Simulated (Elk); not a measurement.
**Ba2N: equation of state with PBE**

Ba2N:

```
Ba N
1.0
     2.01450    1.16307    7.47500
    -2.01450    1.16307    7.47500
     0.00000   -2.32614    7.47500
Ba N
2 1
Direct
  0.73353 0.73353 0.73353
  0.26647 0.26647 0.26647
  0.00000 0.00000 0.00000
```

- Program: Elk 11.2.3 (patched build)
- Task: equation of state
- Functional: PBE
- Potentials or basis: APW+lo converged
- rgkmax: 10
- k mesh: 8 × 8 × 8
- Occupations: fermi-dirac, width 0.05 eV
- Spin: no spin polarisation
- Local orbitals added to the species files: ["Ba f"]
- Muffin-tin radii: N 1.8, Ba 2.8 bohr
- gmaxvr: 20
- lmaxapw: 10
- lmaxo: 8
- nrmtscf: 1.5
- nxlo: 2
- lorbcnd: yes
- nempty: 8
- epspot: 1e-06
- epsengy: 1e-05
- maxscl: 120
- tforce: yes

```json
{
 "Equilibrium volume": "34.97 Å³/atom",
 "Bulk modulus at fixed shape and positions": "30 GPa",
 "Pressure derivative of the bulk modulus": "3.3"
}
```

Energy against volume, from the lowest point:
| volume (Å³/atom) | energy (meV/atom) |
| --- | --- |
| 32.926 | 12.25 |
| 33.627 | 5.12 |
| 34.327 | 1.13 |
| 35.028 | 0.00 |
| 35.729 | 1.51 |
| 36.429 | 5.45 |
| 37.130 | 11.60 |

All runs of the series together: 21 min on 4 threads of Intel(R) Xeon(R) 6975P-C (Granite Rapids), with other jobs on the host.

Caveat: the cell was scaled at fixed shape and fractional positions, which overstates the stiffness of a crystal with free parameters, most of all of layers and chains. Spin-orbit coupling is left out, which matters for the levels of Ba.
